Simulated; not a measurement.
# GdNi2 (Fd-3m): equation of state

The task here is to estimate one member of a computed series from the others.

Method: DFT PBE, scalar-relativistic, plane waves, PAW.

### The structure to begin with

It takes space group Fd-3m (No. 227, cubic). The conventional cell has a = 7.209 Å, b = 7.209 Å, c = 7.209 Å, α = 90.00°, β = 90.00°, γ = 90.00°. Gd (site symmetry -43m) has 12 Ni at 2.99 Å and 4 Gd at 3.12 Å as nearest neighbours. Ni (site symmetry -3m) is surrounded by 6 Ni at 2.55 Å.

Coordinates:

```xyz
6
Lattice="0.0000 3.6044 3.6044 3.6044 0.0000 3.6044 3.6044 3.6044 0.0000" Properties=species:S:1:pos:R:3 pbc="T T T"
Gd    0.0000    0.0000    0.0000
Gd    1.8022    1.8022    1.8022
Ni    4.5055    4.5055    4.5055
Ni    4.5055    2.7033    2.7033
Ni    2.7033    4.5055    2.7033
Ni    2.7033    2.7033    4.5055
```

This cell comes from an earlier session at PBE: 15.609 Å³/atom at 0.00 GPa, on a 10×10×10 mesh.

Volume factors to run: 0.980, 1.020, 0.960, 1.040.

The first run:

Contents of input.yaml:

```yaml
crystal:
  lattice:
    - [0.0, 3.5801767185, 3.5801767185]
    - [3.5801767185, 0.0, 3.5801767185]
    - [3.5801767185, 3.5801767185, 0.0]
  atoms:
    - { symbol: Gd, position: [0.0, 0.0, 0.0], spin: 7.65 }
    - { symbol: Gd, position: [0.25, 0.25, 0.25], spin: 7.65 }
    - { symbol: Ni, position: [0.625, 0.625, 0.625], spin: -0.05 }
    - { symbol: Ni, position: [0.125, 0.625, 0.625], spin: -0.05 }
    - { symbol: Ni, position: [0.625, 0.125, 0.625], spin: -0.05 }
    - { symbol: Ni, position: [0.625, 0.625, 0.125], spin: -0.05 }
basis:
  ecutwfc: 420
  ecutrho_ratio: 4
kpoints:
  mp_grid: { grid: [10, 10, 10] }
hamiltonian:
  xc: pbe
scf:
  occupations: { method: gaussian, width: 0.05 }
output:
  forces: true
  stress: true
  eigenvalues: true
  populations: true
magnetization:
  spin_polarized: true
```

Launch:

```sh
dft run input.yaml --threads 4 --pin off --max-ram 10240MiB --backend cpu --events-out ev --progress --plain --runs-dir out
```

Steps of the session up to this table: Scaling the volume by 0.980; Scaling the volume by 1.020; Volume × 0.960; Scaling the volume by 1.040.

One of the session's tables, all rows but one given; the rest of the session is left out.

It belongs to the step «Energy and pressure against volume». 

```
volume (Å³/atom)  energy (meV/atom)  pressure (GPa)  moment of atom 1 (μB)
          14.984               9.62            5.12                   6.94
          15.297                  ?               ?                      ?
          15.609               0.00            0.00                   6.96
          15.921               2.16           -2.17                   6.97
          16.233               8.33           -4.12                   6.97
```

**Question.** Estimate the row for volume (Å³/atom) = 15.297.

Worked estimate for «energy (meV/atom)». A straight line through the neighbours (14.984, 9.62) and (15.609, 0.00) gives 9.62 + (0.00 − 9.62) × (15.297 − 14.984) / (15.609 − 14.984) = 4.80; a parabola fitted to 3 rows on both sides gives 2.48.

As computed: energy (meV/atom): 2.31; pressure (GPa): 2.42; moment of atom 1 (μB): 6.95. In «energy (meV/atom)» the line misses by +2.49 and the parabola by +0.17.

Limits of these values: Warnings in the runs' records: stability check not made.

Cost: 5 of the runs behind this (inputs of 6 atoms) took 21 to 64 s of wall time each (median 22 s), on 4 threads of Intel Xeon Platinum 8259CL (Skylake/Cascade Lake). The hosts were shared with other jobs. The program was a development build.
